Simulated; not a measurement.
As: the effect of target pressure

Crystal: As.

```
CELL_PARAMETERS angstrom
2.70368 0.00000 0.00000
0.00000 2.70368 0.00000
0.00000 0.00000 2.70368
ATOMIC_POSITIONS crystal
As 0.50000 0.50000 0.50000
```

This isn't the form of As at room conditions, which is rhombohedral.

Alike in all runs:

| Property | Result |
| --- | --- |
| Program | unnamed code |
| Task | relaxation of cell and atoms |
| Functional | PBEsol |
| Potentials or basis | built-in PAW |
| Cutoff | 420 eV (not typed: the program's choice for these potentials) |
| k mesh | 10 × 10 × 10 |
| Occupations | fermi-dirac, width 0.05 eV |
| Spin | no spin polarisation |

Each run relaxes the cell or the atoms first.

Q: One run gave: relaxed volume 18.49 Å³/atom. Which target pressure did it use?
A. 0 GPa
B. 5 GPa
C. 30 GPa
D. 10 GPa
E. 2 GPa

A: B.

| target pressure | relaxed volume (Å³/atom) |
| --- | --- |
| 0 GPa | 19.42 |
| 2 GPa | 19.01 |
| 5 GPa | 18.49 |
| 10 GPa | 17.76 |
| 20 GPa | 16.63 |
| 30 GPa | 15.71 |

Caveats: the plane-wave basis is chosen anew once the cell has moved, so the energies of steps on either side of that aren't comparable; the PAW data sets come from PBE, with cores solved anew for the run's functional, which leaves a small shift of forces and pressure; the volume moved by over 15 % (some runs).

Time and hardware: 6 timed runs behind this (PBEsol cell relaxation) took 2.4 to 3.5 s of wall time each (median 2.9 s), on 2 threads of Arm Neoverse V1. Launch command: `dft run input.yaml --threads 2 --pin off --max-ram 5632MiB --backend cpu --events-out ev --progress --plain --runs-dir out`. The hosts were shared, and the program was a development build.
